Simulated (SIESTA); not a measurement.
Wanted: the native input for a SIESTA 5.4.2 run.

| Item | Value |
| --- | --- |
| Task | band structure |
| Functional | LDA |
| Potentials or basis | PseudoDojo 0.4 standard (LDA files) |
| Basis | DZP (energy shift 0.003 Ry; two zetas on semicore shells; d shell added on Ba) |
| Grid cutoff | 800 Ry |
| Energy shift | 0.003 Ry |
| k mesh | 6 × 6 × 4 |
| Occupations | fermi-dirac, width 0.05 eV |
| Spin | no spin polarisation |

The system is BaBrF.

```
Ba Br F
1.0
     4.50800    0.00000    0.00000
     0.00000    4.50800    0.00000
     0.00000    0.00000    7.44100
Ba Br F
2 2 2
Direct
  0.00000 0.50000 0.80890
  0.50000 0.00000 0.19110
  0.00000 0.50000 0.35030
  0.50000 0.00000 0.64970
  0.50000 0.50000 0.00000
  0.00000 0.00000 0.00000
```

These files were run (other wordings do the same):

BaBrF.fdf

```
SystemName                      BaBrF
SystemLabel                     BaBrF
NumberOfSpecies                 3
NumberOfAtoms                   6
%block ChemicalSpeciesLabel
  1  56 Ba
  2  35 Br
  3   9 F
%endblock ChemicalSpeciesLabel

LatticeConstant                 1.0 Ang
%block LatticeVectors
     4.5080000000     0.0000000000     0.0000000000
     0.0000000000     4.5080000000     0.0000000000
     0.0000000000     0.0000000000     7.4410000000
%endblock LatticeVectors
AtomicCoordinatesFormat         Fractional
%block AtomicCoordinatesAndAtomicSpecies
     0.0000000000     0.5000000000     0.8089000000  1  Ba
     0.5000000000     0.0000000000     0.1911000000  1  Ba
     0.0000000000     0.5000000000     0.3503000000  2  Br
     0.5000000000     0.0000000000     0.6497000000  2  Br
     0.5000000000     0.5000000000     0.0000000000  3  F
     0.0000000000     0.0000000000     0.0000000000  3  F
%endblock AtomicCoordinatesAndAtomicSpecies

%block kgrid.MonkhorstPack
    6   0   0  0.0
    0   6   0  0.0
    0   0   4  0.0
%endblock kgrid.MonkhorstPack
XC.Functional                   LDA
XC.Authors                      PW92
PAO.BasisSize                   DZP
PAO.EnergyShift                 0.003 Ry
Mesh.Cutoff                     800 Ry
OccupationFunction              FD
ElectronicTemperature           0.05 eV
MaxSCFIterations                120
SCF.MustConverge                false
SCF.Mixer.Method                Pulay
SCF.Mixer.Weight                0.25
SCF.Mixer.History               8
SCF.DM.Tolerance                5.0e-05
SCF.H.Tolerance                 1.0e-03 eV
WriteForces                     true
Charge.Mulliken                 end
BandLinesScale                  ReciprocalLatticeVectors
%block BandLines
    1    0.000000   0.000000   0.000000  \Gamma
    9    0.000000   0.500000   0.000000  X
    9    0.500000   0.500000   0.000000  M
   13    0.000000   0.000000   0.000000  \Gamma
    6    0.000000   0.000000   0.500000  Z
    9    0.000000   0.500000   0.500000  R
    9    0.500000   0.500000   0.500000  A
   13    0.000000   0.000000   0.500000  Z
    1    0.000000   0.500000   0.000000  X
    6    0.000000   0.500000   0.500000  R
    1    0.500000   0.500000   0.000000  M
    6    0.500000   0.500000   0.500000  A
%endblock BandLines
%block PAO.Basis
  Ba 5
  n=5 0 2
    4.404 0.000
  n=6 0 2
    9.500 0.000
  n=5 1 2
    5.254 0.000
  n=6 1 1
    9.500
  n=5 2 1
    7.000
%endblock PAO.Basis
```

Potentials or basis: PseudoDojo 0.4 standard (LDA files), DZP (energy shift 0.003 Ry; two zetas on semicore shells; d shell added on Ba).

Launch:

```console
$ siesta BaBrF.fdf > BaBrF.out 2>&1
```

Results of the run:

```json
{
 "Pressure": "-3.0 GPa",
 "Largest force": "0.151 eV/Å",
 "Band gap on the k mesh": "4.99 eV, direct",
 "Band gap along the path": "4.99 eV, direct"
}
```

Caveat: this set's barium file shifts pressures by up to 1 GPa against other sets; spin-orbit coupling is left out, which moves the levels of the heavy elements; the basis of atomic orbitals isn't converged, which shifts pressures, moduli and gaps.

Run time: 72 s on 1 thread of Intel(R) Xeon(R) 6975P-C (Granite Rapids) (shared host), peak memory 0.62 GiB.
